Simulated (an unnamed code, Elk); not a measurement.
# Density of states of Zr

```cif
data_structure
_symmetry_space_group_name_H-M 'P6_3/mmc'
_symmetry_Int_Tables_number 194
_cell_length_a 3.2320
_cell_length_b 3.2320
_cell_length_c 5.1470
_cell_angle_alpha 90.000
_cell_angle_beta 90.000
_cell_angle_gamma 120.000
_cell_volume 46.56
loop_
_atom_site_label
_atom_site_type_symbol
_atom_site_symmetry_multiplicity
_atom_site_Wyckoff_symbol
_atom_site_fract_x
_atom_site_fract_y
_atom_site_fract_z
_atom_site_occupancy
Zr1 Zr 2 c 0.33333 0.66667 0.25000 1
```

The runs use the primitive cell with vectors (3.232, 0.000, 0.000), (-1.616, 2.799, 0.000), (0.000, 0.000, 5.147) Å, to which the k mesh refers.

The cell is COD entry 9008523, as deposited and not checked against the literature; nothing was relaxed.

Theory: DFT, PBE, all-electron APW+lo, Dirac cores, scalar-relativistic bands in Elk 11.2.3 with local patches.

Sampling and basis: a Γ-centred 10×10×6 k mesh, Fermi–Dirac smearing of 0.0816 eV, R·Kmax = 8 on the mean sphere radius, lmax = 10, no spin polarisation; the unnamed code's LAPW agrees with Elk's plain run of this crystal in finding no gap (where the two part, Elk's levels and gaps are left out).

States per eV and cell, averaged over 0.6 eV, from -5.5 to 5.9 eV, with energies (bin centres) from the Fermi level; empty bins are left out. The partial columns, the largest 4 alone, are parts inside the muffin-tin spheres by angular momentum, or the part between the spheres (interstitial), summed over atoms of an element.

```json
{"E (eV)": "-5.3", "total": "0.07", "Zr d": "0.00", "interstitial": "0.05", "Zr p": "0.00", "Zr s": "0.02"}
{"E (eV)": "-4.8", "total": "0.19", "Zr d": "0.00", "interstitial": "0.13", "Zr p": "0.01", "Zr s": "0.06"}
{"E (eV)": "-4.2", "total": "0.31", "Zr d": "0.01", "interstitial": "0.20", "Zr p": "0.02", "Zr s": "0.09"}
{"E (eV)": "-3.6", "total": "0.51", "Zr d": "0.04", "interstitial": "0.32", "Zr p": "0.03", "Zr s": "0.12"}
{"E (eV)": "-3.0", "total": "1.38", "Zr d": "0.35", "interstitial": "0.76", "Zr p": "0.06", "Zr s": "0.21"}
{"E (eV)": "-2.4", "total": "2.42", "Zr d": "0.89", "interstitial": "1.21", "Zr p": "0.09", "Zr s": "0.22"}
{"E (eV)": "-1.9", "total": "2.39", "Zr d": "1.06", "interstitial": "1.11", "Zr p": "0.10", "Zr s": "0.11"}
{"E (eV)": "-1.3", "total": "2.24", "Zr d": "1.11", "interstitial": "0.97", "Zr p": "0.12", "Zr s": "0.04"}
{"E (eV)": "-0.7", "total": "3.23", "Zr d": "1.63", "interstitial": "1.35", "Zr p": "0.20", "Zr s": "0.04"}
{"E (eV)": "-0.1", "total": "1.65", "Zr d": "0.89", "interstitial": "0.64", "Zr p": "0.10", "Zr s": "0.01"}
{"E (eV)": "0.5", "total": "3.62", "Zr d": "2.09", "interstitial": "1.28", "Zr p": "0.19", "Zr s": "0.03"}
{"E (eV)": "1.0", "total": "3.65", "Zr d": "2.17", "interstitial": "1.22", "Zr p": "0.20", "Zr s": "0.03"}
{"E (eV)": "1.6", "total": "2.69", "Zr d": "1.73", "interstitial": "0.81", "Zr p": "0.12", "Zr s": "0.01"}
{"E (eV)": "2.2", "total": "1.51", "Zr d": "1.09", "interstitial": "0.37", "Zr p": "0.04", "Zr s": "0.00"}
{"E (eV)": "2.8", "total": "1.45", "Zr d": "1.11", "interstitial": "0.30", "Zr p": "0.02", "Zr s": "0.00"}
{"E (eV)": "3.3", "total": "1.58", "Zr d": "1.25", "interstitial": "0.29", "Zr p": "0.02", "Zr s": "0.01"}
{"E (eV)": "3.9", "total": "2.01", "Zr d": "1.62", "interstitial": "0.33", "Zr p": "0.03", "Zr s": "0.01"}
{"E (eV)": "4.5", "total": "3.30", "Zr d": "2.75", "interstitial": "0.46", "Zr p": "0.05", "Zr s": "0.02"}
{"E (eV)": "5.1", "total": "2.88", "Zr d": "2.47", "interstitial": "0.34", "Zr p": "0.04", "Zr s": "0.02"}
{"E (eV)": "5.7", "total": "1.24", "Zr d": "0.96", "interstitial": "0.20", "Zr p": "0.05", "Zr s": "0.02"}
```

Which of the resolved shells contributes most within 0.3 eV of the Fermi level?

Zr d, with 56 % of all states there; Zr p follows with 6 %.

Where is the centre of the filled Zr d states between -15 eV and the top of the filled states?

-1.44 eV from the Fermi level.

Wall-clock with 2 atoms in the input: unnamed code, 19 s on one thread of Intel Xeon 6975P-C (Granite Rapids). Time covers all that its run computed. Some hosts were shared, so times are rough. The unnamed code was a development build.
